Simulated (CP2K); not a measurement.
The system is Al2O3.

```
Al O
1.0
     2.88432    0.00000    0.00000
     0.00000    4.99580    0.00000
     0.00000    0.00000    9.33675
Al O
4 6
Cartesian
  0.1138 0.3679 1.9548
  1.4295 2.4570 1.3388
  2.8717 4.9549 7.8747
  1.4295 2.4570 7.8747
  2.8717 1.6244 2.0141
  1.4295 4.1223 2.0141
  1.4295 0.7918 9.2752
  2.8717 3.2897 9.2752
  2.8717 1.6244 7.1994
  1.4295 4.1223 7.1994
```

The cell comes from a database or a generator and needn't be the stable form of this composition.

The cell isn't the ideal one: atom 1 moved 0.75 Å.

Base run:

```yaml
Program: CP2K 2026.2
Functional: LDA
Potentials_or_basis: POTENTIAL_UZH Al GTH-PBE-q3, O GTH-PBE-q6; DZVP-MOLOPT-PBE-GTH basis
Density_cutoff: 11565 eV
k_mesh: 7 × 4 × 3
Occupations: fermi-dirac, width 0.05 eV
Spin: no spin polarisation
```

Its results: band gap on the k mesh 2.01 eV, direct.

Problem. The run is repeated on the same cell with these changes: functional from LDA to M06-L. What comes out?

Solution. Band gap on the k mesh 2.53 eV, direct.

Caveats: an odd mesh through Γ misses points on the zone boundary, where band edges often lie; the basis of atomic orbitals isn't converged, which shifts pressures, moduli and gaps.

Of two timed runs behind this (inputs of 10 atoms), the shorter needed 77 s of wall time and the longer 3.5 min, on one thread of Arm Neoverse V2. Launch command: `OMP_NUM_THREADS=1 cp2k.psmp -i al2o3_charges.inp -o al2o3_charges.out`. The hosts were shared, so the times are rough.
